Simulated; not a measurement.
One relaxed cell of BiPbClO2 at several levels

A database entry relaxed whole under r2SCAN at zero pressure (Cmcm, No. 63):

```yaml
crystal:
  lattice:
    - [2.82463, -6.25159, 0.00000]
    - [2.82463, 6.25159, 0.00000]
    - [0.00000, 0.00000, 5.59238]
  atoms:
    - { symbol: Bi, position: [0.08817, 0.91183, 0.75000] }
    - { symbol: Bi, position: [0.91183, 0.08817, 0.25000] }
    - { symbol: Pb, position: [0.39361, 0.60639, 0.75000] }
    - { symbol: Pb, position: [0.60639, 0.39361, 0.25000] }
    - { symbol: Cl, position: [0.74509, 0.25491, 0.75000] }
    - { symbol: Cl, position: [0.25491, 0.74509, 0.25000] }
    - { symbol: O, position: [0.76335, 0.76335, 0.00000] }
    - { symbol: O, position: [0.23665, 0.23665, 0.50000] }
    - { symbol: O, position: [0.23665, 0.23665, 0.00000] }
    - { symbol: O, position: [0.76335, 0.76335, 0.50000] }
```

Its volume is 19.75 Å³ an atom, +1.3 % against the entry's 19.49, which is old or was flagged in a check.

Single points on this cell with plane-wave PAW DFT (r2SCAN 500 eV, hybrids 420 eV; fermi-dirac occupations of width 0.020 eV; no moments): r2SCAN on a 6×6×6 Γ-centred mesh; r2SCAN with spin-orbit coupling on a 4×4×4 Γ-centred mesh; HSE06 on a 4×4×4 Γ-centred mesh; PBE0 on a 4×4×4 Γ-centred mesh.

**Question.** What does each level give for gap and charges?

**Answer.** The runs give:

| level | gap (eV), or kind | pressure (GPa) | Bader charge of Bi (e) | Bader charge of Pb (e) | Bader charge of Cl (e) | Bader charge of O (e) |
| --- | --- | --- | --- | --- | --- | --- |
| r2SCAN | 2.57 | 0.0 | +1.87 | +1.38 | -0.78 | -1.24 |
| r2SCAN with spin-orbit coupling | 2.40 | 0.1 | +1.82 | +1.35 | -0.77 | -1.20 |
| HSE06 | its mesh misses the band edges | -0.4 | +1.90 | +1.41 | -0.79 | -1.26 |
| PBE0 | its mesh misses the band edges | -0.5 | +1.91 | +1.41 | -0.79 | -1.26 |

Under r2SCAN the gap is 2.57 eV, over mesh and band path. Spin-orbit coupling moves the r2SCAN gap by -0.17 eV.

Caveats: the relaxation kept the start's symmetry; hybrid pressures are good to a few tenths of a GPa; pressure is positive in compression.

Timing: 5 timed runs behind this (inputs of 10 atoms) took 21 s to 2.6 min of wall time each (median 68 s), on 4 threads of AMD EPYC 9R45 (Zen 5). Launch command: `dft run input.yaml --threads 4 --pin off --max-ram 10240MiB --backend cpu --events-out ev --progress --plain --runs-dir out`. The hosts were shared, so the times are rough. The program was a development build.
